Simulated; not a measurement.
Starting structure of a cell relaxation (symmetry kept):

```xyz
6
Lattice="0.0000 4.0425 4.0425 4.0425 0.0000 4.0425 4.0425 4.0425 0.0000" Properties=species:S:1:pos:R:3 pbc="T T T"
Bi    0.0000    0.0000    0.0000
Bi    2.0212    2.0212    2.0212
Au    5.0531    5.0531    5.0531
Au    5.0531    3.0319    3.0319
Au    3.0319    3.0319    5.0531
Au    3.0319    5.0531    3.0319
```

Theory: DFT PBE+D3(BJ), scalar-relativistic, plane waves, PAW.

Cutoff 420 eV; k points 8×8×8 on the computed 6-atom cell (Γ-centred); Gaussian smearing, width 0.10 eV; no spin polarisation.

Question: What does it relax to?

Answer: The volume decreases by 0.90 Å³/atom to 21.12 Å³/atom, and the energy falls by 12.7 meV/atom. Final structure:
```
CELL_PARAMETERS angstrom
0.00000 3.98679 3.98679
3.98679 0.00000 3.98679
3.98679 3.98679 0.00000
ATOMIC_POSITIONS crystal
Bi 0.00000 0.00000 0.00000
Bi 0.25000 0.25000 0.25000
Au 0.62500 0.62500 0.62500
Au 0.12500 0.62500 0.62500
Au 0.62500 0.62500 0.12500
Au 0.62500 0.12500 0.62500
```

Spin–orbit coupling is left out, which can shift energies with elements as heavy as these.

Cost: 1 run of about 1.3 core-minutes, on Arm Neoverse V1 (shared hosts).